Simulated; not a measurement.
Below is a relaxed structure of GePt2. The cell was found from a structure generator's guess, not taken from experiment.

The calculation used DFT PBE, scalar-relativistic, plane waves, PAW. Cutoff 420 eV, Γ-centred mesh, Gaussian smearing, no spin polarisation.

```xyz
6
Lattice="3.8022 0.0000 0.0000 0.0000 3.8022 0.0000 0.0000 0.0000 8.2938" Properties=species:S:1:pos:R:3 pbc="T T T"
Ge    0.0000    0.0000    4.1469
Ge    1.9011    1.9011    0.0000
Pt    2.8517    2.8517    6.2204
Pt    0.9506    0.9506    6.2204
Pt    2.8517    0.9506    2.0735
Pt    0.9506    2.8517    2.0735
```

The zero of energy is the elements' standard structures at the same level; no fitted shifts are applied.

(1) What space group does it have?

(2) What is its formation energy per atom?

(3) Is it a metal?

## Answers

(1) P4_2/nnm (No. 134). Conventional cell: a = 3.802 Å, c = 8.294 Å. Around Ge lie 4 Pt at 2.47 Å; Pt has 2 Ge at 2.47 Å and 4 Pt at 2.69 Å.

(2) +0.05 eV/atom. It can't be a ground state, since the elements alone are lower.

(3) Yes, bands cross the Fermi level on the 10×10×6 mesh.

The last run used a 10×10×6 mesh (in the run's order of axes) for its 6-atom cell and Gaussian smearing of 0.10 eV. These runs have no spin–orbit coupling, which can matter for Pt. A structure relaxed within its symmetry needn't be a true minimum. Another cell of GePt2 relaxed alike, in P-62m (a Materials Project cell), lies 0.40 eV/atom lower, so this cell isn't the stable form at this level.

Wall time of the runs, where recorded: PBE single point (6 atoms), 5.3 s; PBE cell relaxation (3 runs, 6 to 9 atoms), 2.7 to 6 min each. They ran on one thread of Intel Xeon at 2.7 GHz. Launch command: `dft run input.yaml --threads 1 --pin off --max-ram 2560MiB --backend cpu --events-out ev --progress --plain --runs-dir out`. This isn't a like-for-like benchmark. The hosts were shared with other jobs. The program was a development build.
